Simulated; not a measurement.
SbAs (started from an entry of an open crystallographic database) was relaxed with 5 functionals in a plane-wave code, cell and atoms free, the symmetry of the start kept (meshes: PBE 8×8×8, r2SCAN 8×8×8, PBEsol 8×8×8, LDA 8×8×8, HSE06 6×6×6). The values are computed, spin-unpolarised, and not measurements.

The HSE06 result:
```
CELL_PARAMETERS angstrom
2.03658 1.17582 3.35118
-2.03658 1.17582 3.35118
0.00000 -2.35165 3.35118
ATOMIC_POSITIONS crystal
Sb 0.50000 0.50000 0.50000
As 0.00000 0.00000 0.00000
```

The symmetry is R-3m (No. 166, trigonal); conventional cell a = 4.073 Å, c = 10.054 Å, 24.07 Å³ an atom. Sb has 6 As at 2.89 Å; As has 6 Sb at 2.89 Å.

Q: How does the cell change with PBE?

A: a = 4.127 Å, c = 10.167 Å; the volume differs by +3.8 % from HSE06's. Sb has 6 As at 2.92 Å; As has 6 Sb at 2.92 Å.

Q: How does the cell change with LDA?

A: a = 4.036 Å, c = 9.984 Å; the volume differs by -2.5 % from HSE06's. Sb has 6 As at 2.86 Å; As has 6 Sb at 2.86 Å.

Q: Held at the r2SCAN cell, what mean stress do LDA and PBE find, and does its sign point to their own minimum?

A: Yes. LDA -3.04 GPa, and its relaxed volume is -4.0 % from r2SCAN's; PBE +1.53 GPa, and its relaxed volume is +2.2 % from r2SCAN's. Compression counts positive, so a positive stress asks for a larger cell.

The cell is metallic with PBE, r2SCAN, PBEsol, LDA, HSE06, and these meshes limit the relaxed cells of a metal.

Wall-clock times with 2 atoms in the input: LDA single point, 2.1 s; PBE band structure, 2.4 s; PBEsol relaxation, 6.2 s; LDA relaxation, 7.4 s; PBE relaxation, 8.5 s; r2SCAN relaxation, 17 s; HSE06 relaxation, 2.4 min. They ran on 2 threads (processor not recorded). The times give a sense of scale, and aren't a controlled comparison. The program was a development build.
